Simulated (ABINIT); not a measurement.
# SnSe (Fm-3m) in ABINIT: notebook

Aim: see how the results for SnSe move with the level of theory and the settings. Levels: PBE, HCTH407, RPBE+D3(BJ). Tasks: equation of state, band structure.

All numbers are computed with ABINIT 10.8.3 (patched build); they aren't measurements. Logs are shortened: lines on timing, memory, paths and dates and some standing lists are left out, and cuts for length are marked. The log counts tension as positive stress, the text compression.

### 1 The crystal as given

It takes space group Fm-3m (No. 225, cubic). The conventional cell has a = 6.020 Å, b = 6.020 Å, c = 6.020 Å, α = 90.00°, β = 90.00°, γ = 90.00°. Sn (site symmetry m-3m) has 6 Se at 3.01 Å as nearest neighbours. Se (site symmetry m-3m) is surrounded by 6 Sn at 3.01 Å.

Measurements of this composition are mostly on another form, of space group No. 62.

### 2 Equation of state, PBE

Input file run.abi:

```
# Datasets: one volume each
ndtset 7
getwfk -1
scalecart1 3*0.9795861087
scalecart2 3*0.9864848297
scalecart3 3*0.9932883884
scalecart4 3*1.0000000000
scalecart5 3*1.0066227096
scalecart6 3*1.0131594038
scalecart7 3*1.0196128224

# Pseudopotentials
pp_dirpath "./"
pseudos "Sn.GGA_PBE-JTH.xml, Se.GGA_PBE-JTH.xml"

# Structure
acell 8.044153707 8.044153707 8.044153707
rprim
     0.0000000000     0.7071067812     0.7071067812
     0.7071067812     0.0000000000     0.7071067812
     0.7071067812     0.7071067812     0.0000000000
ntypat 2
znucl 50 34
natom 2
typat 1 2
xred
     0.0000000000     0.0000000000     0.0000000000
     0.5000000000     0.5000000000     0.5000000000

# Plane-wave basis
ecut 272.113862 eV
pawecutdg 20.0

# k points
kptopt 1
ngkpt 8 8 8
nshiftk 1
shiftk 0.0 0.0 0.0

# Exchange and correlation
ixc 11

# Bands and occupations
nband 14
occopt 3
tsmear 0.00183747

# SCF cycle
nstep 100
tolvrs 1.0e-9

# Output
iomode 3
prtwf 1
prtden 0
prteig 0
prtebands 0
enunit 1
```

Potentials or basis: JTH PAW PBE v2.0.

The run is started by

```bash
> abinit run.abi > log 2>&1
```

run.abo:

```text
.Version 10.8.3 of ABINIT
 DATASET    1 : space group Fm -3 m (#225); Bravais cF (face-center cubic)
================================================================================
 Values of the parameters that define the memory need for DATASET  1.
     intxc =       0    ionmov =       0      iscf =      17    lmnmax =      18
     lnmax =       6     mgfft =      24  mpssoang =       3    mqgrid =    3001
     natom =       2  nloc_mem =       2    nspden =       1   nspinor =       1
    nsppol =       1      nsym =      48    n1xccc =       1    ntypat =       2
    occopt =       3   xclevel =       2
       mpw =         534          nfft =       13824          nkpt =          29
 PAW method is used; the additional fine FFT grid is defined by:
   mgfftf=        32    nfftf =     32768
================================================================================
================================================================================
[... 71 lines left out ...]
 DATASET    7 : space group Fm -3 m (#225); Bravais cF (face-center cubic)
================================================================================
 Values of the parameters that define the memory need for DATASET  7.
     intxc =       0    ionmov =       0      iscf =      17    lmnmax =      18
     lnmax =       6     mgfft =      24  mpssoang =       3    mqgrid =    3001
     natom =       2  nloc_mem =       2    nspden =       1   nspinor =       1
    nsppol =       1      nsym =      48    n1xccc =       1    ntypat =       2
    occopt =       3   xclevel =       2
       mpw =         604          nfft =       13824          nkpt =          29
 PAW method is used; the additional fine FFT grid is defined by:
   mgfftf=        36    nfftf =     46656
================================================================================
================================================================================

--------------------------------------------------------------------------------
------------- Echo of variables that govern the present computation ------------
--------------------------------------------------------------------------------
 -outvars: echo values of preprocessed input variables --------
            acell      8.0441537070E+00  8.0441537070E+00  8.0441537070E+00 Bohr
              amu      1.18710000E+02  7.89600000E+01
             ecut      9.99999998E+00 Hartree
           enunit           1
           getwfk          -1
              ixc          11
           jdtset        1    2    3    4    5    6    7
         kptrlatt        8    0    0      0    8    0      0    0    8
          kptrlen1     6.30395298E+01
          kptrlen2     6.34834848E+01
          kptrlen3     6.39213158E+01
          kptrlen4     6.43532297E+01
          kptrlen5     6.47794224E+01
          kptrlen6     6.52000798E+01
          kptrlen7     6.56153781E+01
            natom           2
            nband          14
           ndtset           7
            ngfft          24      24      24
          ngfftdg1         32      32      32
          ngfftdg2         32      32      32
[... 75 lines left out ...]
 chkinp: Checking input parameters for consistency, jdtset=   1.

 chkinp: Checking input parameters for consistency, jdtset=   2.
[... 40 lines left out ...]
 getcut: wavevector=  0.0000  0.0000  0.0000  ngfft=  32  32  32
         ecut(hartree)=     20.000   => boxcut(ratio)=   2.01719

--- Pseudopotential description ------------------------------------------------
- pspini: atom type   1  psp file is ./Sn.GGA_PBE-JTH.xml
 Pseudopotential format is: paw10
 basis_size (lnmax)=  6 (lmn_size= 18), orbitals=   0   0   1   1   2   2
 Spheres core radius: rc_sph= 2.51086398
 Shapefunction is BESSEL type: shapef(r,l)=aa(1,l)*jl(q(1,l)*r)+aa(2,l)*jl(q(2,l)*r)
 Radius for shape functions =  1.40702157
 Compensation charge density is not taken into account in XC energy/potential

- pspini: atom type   2  psp file is ./Se.GGA_PBE-JTH.xml
 Pseudopotential format is: paw10
 basis_size (lnmax)=  4 (lmn_size=  8), orbitals=   0   0   1   1
 Spheres core radius: rc_sph= 2.21132333
 Shapefunction is BESSEL type: shapef(r,l)=aa(1,l)*jl(q(1,l)*r)+aa(2,l)*jl(q(2,l)*r)
 Radius for shape functions =  2.00656599
 Compensation charge density is not taken into account in XC energy/potential

   1.13831898E+03                                ecore*ucvol(ha*bohr**3)
--------------------------------------------------------------------------------

[... 1233 lines left out ...]
-Cartesian components of stress tensor (GPa)         [Pressure= -3.3118E+01 GPa]
- sigma(1 1)=  3.31184109E+01  sigma(3 2)=  0.00000000E+00
- sigma(2 2)=  3.31184109E+01  sigma(3 1)=  0.00000000E+00
- sigma(3 3)=  3.31184109E+01  sigma(2 1)=  0.00000000E+00

== END DATASET(S) ==============================================================
================================================================================

 -outvars: echo values of variables after computation  --------
            acell      8.0441537070E+00  8.0441537070E+00  8.0441537070E+00 Bohr
           etotal1    -7.9262992722E+01
           etotal2    -7.9263380618E+01
           etotal3    -7.9264927184E+01
           etotal4    -7.9265000530E+01
           etotal5    -7.9264536628E+01
           etotal6    -7.9265148150E+01
           etotal7    -7.9264141954E+01
            fcart1    -0.0000000000E+00 -0.0000000000E+00 -0.0000000000E+00
                      -0.0000000000E+00 -0.0000000000E+00 -0.0000000000E+00
            fcart2    -0.0000000000E+00 -0.0000000000E+00 -0.0000000000E+00
                      -0.0000000000E+00 -0.0000000000E+00 -0.0000000000E+00
            fcart3    -0.0000000000E+00 -0.0000000000E+00 -0.0000000000E+00
                      -0.0000000000E+00 -0.0000000000E+00 -0.0000000000E+00
            fcart4    -0.0000000000E+00 -0.0000000000E+00 -0.0000000000E+00
                      -0.0000000000E+00 -0.0000000000E+00 -0.0000000000E+00
            fcart5    -0.0000000000E+00 -0.0000000000E+00 -0.0000000000E+00
                      -0.0000000000E+00 -0.0000000000E+00 -0.0000000000E+00
[... 38 lines left out ...]
                       0.0000000000E+00  0.0000000000E+00  0.0000000000E+00
           xangst1     0.0000000000E+00  0.0000000000E+00  0.0000000000E+00
                       2.9485541852E+00  2.9485541852E+00  2.9485541852E+00
           xangst2     0.0000000000E+00  0.0000000000E+00  0.0000000000E+00
                       2.9693193354E+00  2.9693193354E+00  2.9693193354E+00
           xangst3     0.0000000000E+00  0.0000000000E+00  0.0000000000E+00
                       2.9897980471E+00  2.9897980471E+00  2.9897980471E+00
           xangst4     0.0000000000E+00  0.0000000000E+00  0.0000000000E+00
                       3.0099999980E+00  3.0099999980E+00  3.0099999980E+00
           xangst5     0.0000000000E+00  0.0000000000E+00  0.0000000000E+00
                       3.0299343539E+00  3.0299343539E+00  3.0299343539E+00
           xangst6     0.0000000000E+00  0.0000000000E+00  0.0000000000E+00
                       3.0496098034E+00  3.0496098034E+00  3.0496098034E+00
           xangst7     0.0000000000E+00  0.0000000000E+00  0.0000000000E+00
                       3.0690345934E+00  3.0690345934E+00  3.0690345934E+00
             xred      0.0000000000E+00  0.0000000000E+00  0.0000000000E+00
                       5.0000000000E-01  5.0000000000E-01  5.0000000000E-01
 Calculation completed.
```

Wall time 49 s (1 thread of Arm Neoverse V1, shared host); peak memory 0.12 GiB.

Results:

| Quantity | Value |
| --- | --- |
| Equilibrium volume | 27.74 Å³/atom (rough: see the caveat) |
| Bulk modulus | 70 GPa (rough) |

Energy against volume, from the lowest point:
| volume (Å³/atom) | energy (meV/atom) |
| --- | --- |
| 25.635 | 29.33 |
| 26.180 | 24.05 |
| 26.725 | 3.01 |
| 27.271 | 2.01 |
| 27.816 | 8.32 |
| 28.362 | 0.00 |
| 28.907 | 13.69 |

Caveat: the cutoff is too short for stress, so the log's stress isn't used; pressures at fixed basis lie under the slope of the energies; the fit is doubtful: noisy points or a state that changes with volume.

### 3 Band structure, HCTH407

Input file run.abi:

```
ndtset 2

pp_dirpath "./"
pseudos "Sn.GGA_PBE-JTH.xml, Se.GGA_PBE-JTH.xml"

acell 3*1.0
rprim
     0.0000000000     5.6880756351     5.6880756351
     5.6880756351     0.0000000000     5.6880756351
     5.6880756351     5.6880756351     0.0000000000
ntypat 2
znucl 50 34
natom 2
typat 1 2
xred
     0.0000000000     0.0000000000     0.0000000000
     0.5000000000     0.5000000000     0.5000000000

ecut 15.0
pawecutdg 30.0

ixc 27

occopt 3
tsmear 0.00183747

nstep 100

iomode 3
prtwf 0
prteig 0
prtebands 0
enunit 1
prtden1 1
prtvha1 1
prtvclmb1 1
prtpot1 1

kptopt1 1
ngkpt1 8 8 8
nshiftk1 1
shiftk1 0.0 0.0 0.0
nband1 14
tolvrs1 1.0e-9

iscf2 -2
getden2 1
nband2 18
nbdbuf2 2
tolwfr2 1.0e-12
kptopt2 -9
ndivsm2 8
prteig2 1
prtvol2 -3
kptbounds2
     0.0000000000     0.0000000000     0.0000000000
     0.5000000000     0.0000000000     0.5000000000
     0.5000000000     0.2500000000     0.7500000000
     0.3750000000     0.3750000000     0.7500000000
     0.0000000000     0.0000000000     0.0000000000
     0.5000000000     0.5000000000     0.5000000000
     0.6250000000     0.2500000000     0.6250000000
     0.5000000000     0.2500000000     0.7500000000
     0.5000000000     0.5000000000     0.5000000000
     0.3750000000     0.3750000000     0.7500000000
```

Potentials or basis: JTH PAW PBE v2.0.

The run is started by

```bash
> abinit run.abi > log 2>&1
```

Run time: 73 s. Hardware: 1 thread of Arm Neoverse V1, shared host; peak memory 0.14 GiB.

It converged, with:

```yaml
Free_energy: -2175.9062 eV
Band_gap_on_the_k_mesh: 0.27 eV, direct
Valence_electrons_inside_the_program's_atomic_spheres: Sn 11.79; Se 3.97
```

Levels at the corners of the path, in eV from the valence-band top:
| point | band 8 | band 9 | band 10 | band 11 | band 12 | band 13 |
| --- | --- | --- | --- | --- | --- | --- |
| Γ | -2.51 | -2.51 | -2.51 | 4.03 | 4.03 | 4.03 |
| X | -5.61 | -3.89 | -3.89 | 3.23 | 5.02 | 5.02 |
| W | -4.88 | -4.88 | -1.17 | 1.27 | 4.64 | 4.64 |
| K | -5.21 | -3.42 | -2.73 | 3.05 | 3.30 | 5.10 |
| Γ | -2.51 | -2.51 | -2.51 | 4.03 | 4.03 | 4.03 |
| L | -2.26 | -2.26 | -0.05 | 0.22 | 1.02 | 1.02 |
| U | -5.21 | -3.42 | -2.73 | 3.05 | 3.30 | 5.10 |
| W | -4.88 | -4.88 | -1.17 | 1.27 | 4.64 | 4.64 |
| L | -2.26 | -2.26 | -0.05 | 0.22 | 1.02 | 1.02 |
| K | -5.21 | -3.42 | -2.73 | 3.05 | 3.30 | 5.10 |

Caveat: the cutoff is too short for stress, so the log's stress isn't used; the PAW data sets were made with another functional, which shifts forces and pressure a little; spin-orbit coupling is left out, which moves the levels of the heavy elements.

### 4 Equation of state, PBE

Input file run.abi:

```
# Datasets: one volume each
ndtset 7
getwfk -1
scalecart1 3*0.9795861087
scalecart2 3*0.9864848297
scalecart3 3*0.9932883884
scalecart4 3*1.0000000000
scalecart5 3*1.0066227096
scalecart6 3*1.0131594038
scalecart7 3*1.0196128224

# Pseudopotentials
pp_dirpath "./"
pseudos "Sn.GGA_PBE-JTH.xml, Se.GGA_PBE-JTH.xml"

# Structure
acell 3*1.0
rprim
     0.0000000000     5.6880756351     5.6880756351
     5.6880756351     0.0000000000     5.6880756351
     5.6880756351     5.6880756351     0.0000000000
ntypat 2
znucl 50 34
natom 2
typat 1 2
xred
     0.0000000000     0.0000000000     0.0000000000
     0.5000000000     0.5000000000     0.5000000000

# Plane-wave basis
ecut 571.439111 eV
pawecutdg 42.0

# k points
kptopt 1
ngkpt 8 8 8
nshiftk 1
shiftk 0.0 0.0 0.0

# Exchange and correlation
ixc 11

# Bands and occupations
nband 14
occopt 3
tsmear 0.05 eV

# SCF cycle
nstep 100
tolvrs 1.0e-9

# Output
iomode 3
prtwf 1
prtden 0
prteig 0
prtebands 0
```

The run is started by

```bash
> abinit run.abi > log 2>&1
```

Wall time 2.5 min (1 thread of Arm Neoverse V1, shared host); peak memory 0.16 GiB.

Results (log left out):

```yaml
Equilibrium_volume: 27.76 Å³/atom
Bulk_modulus: 49 GPa
Pressure_derivative_of_the_bulk_modulus: 4.4
```

Energy against volume, from the lowest point:
| volume (Å³/atom) | energy (meV/atom) |
| --- | --- |
| 25.635 | 28.54 |
| 26.180 | 15.17 |
| 26.725 | 6.30 |
| 27.271 | 1.35 |
| 27.816 | 0.00 |
| 28.362 | 1.96 |
| 28.907 | 6.73 |

Caveat: the cutoff is too short for stress, so the log's stress isn't used; pressures at fixed basis lie under the slope of the energies. Zero-point motion and thermal expansion aren't in these numbers.

### 5 Equation of state, RPBE+D3(BJ)

Input file run.py:

```python
import json, os
import numpy as np
from ase.eos import EquationOfState
from ase.units import GPa
from ase.calculators.mixing import SumCalculator
from dftd3.ase import DFTD3
from ase.calculators.abinit import Abinit, AbinitProfile
from ase import Atoms

atoms = Atoms(['Sn', 'Se'],
              cell=[[0.0, 3.01, 3.01], [3.01, 0.0, 3.01], [3.01, 3.01, 0.0]],
              scaled_positions=[[0.0, 0.0, 0.0], [0.5, 0.5, 0.5]],
              pbc=True)

profile = AbinitProfile(command='abinit', pp_paths=[os.path.abspath('pseudos')])
params = dict(
    pps='pawxml', xc='PBE',
    ecut=408.1708,
    pawecutdg=816.3416,
    kptopt=1,
    ngkpt=[8, 8, 8],
    nshiftk=1,
    shiftk=[0.0, 0.0, 0.0],
    ixc=15,
    nband=14,
    occopt=3,
    tsmear=0.05,
    nstep=100,
    tolvrs=1e-09,
    prtwf=0,
    prtden=0,
)

cell0 = atoms.cell.copy()
volumes, energies = [], []
for i, x in enumerate([0.94, 0.96, 0.98, 1.0, 1.02, 1.04, 1.06]):
    atoms.set_cell(cell0 * x ** (1 / 3), scale_atoms=True)
    atoms.calc = SumCalculator([Abinit(profile=profile, directory=f'v{i}', **params), DFTD3(method='rpbe', damping='d3bj')])
    volumes.append(atoms.get_volume() / len(atoms))
    dft, disp = atoms.calc.mixer.calcs
    energies.append((dft.get_property('free_energy', atoms) + disp.get_property('energy', atoms)) / len(atoms))
    print(f'{x:5.2f} {volumes[-1]:10.5f} A^3/atom {energies[-1]:14.6f} eV/atom', flush=True)
    json.dump(dict(volumes=volumes, energies=energies), open('results.json', 'w'))
v0, e0, b0 = EquationOfState(volumes, energies, eos='sjeos').fit()
print(f'V0 {v0:.4f} A^3/atom  E0 {e0:.6f} eV/atom  B0 {b0 / GPa:.2f} GPa')
```

The run is started by

```bash
> python run.py
```

Run time: 1.8 min. Hardware: 1 thread of Arm Neoverse V1, shared host; peak memory 0.11 GiB.

It converged, with:

| Property | Result |
| --- | --- |
| Equilibrium volume | 23.14 Å³/atom (rough: see the caveat) |
| Bulk modulus | 121 GPa (rough) |

Energy against volume, from the lowest point:
```
volume (Å³/atom)  energy (meV/atom)
          25.635               0.00
          26.180              30.89
          26.725              64.44
          27.271             100.03
          27.816             137.59
          28.362             176.43
          28.907             215.35
```

Caveat: the cutoff is too short for stress, so the log's stress isn't used; pressures at fixed basis lie under the slope of the energies; the minimum lies near or beyond the end of the volumes run; the log and the count of SCF iterations are those of the last ABINIT call alone; the PAW data sets were made with another functional, which shifts forces and pressure a little.
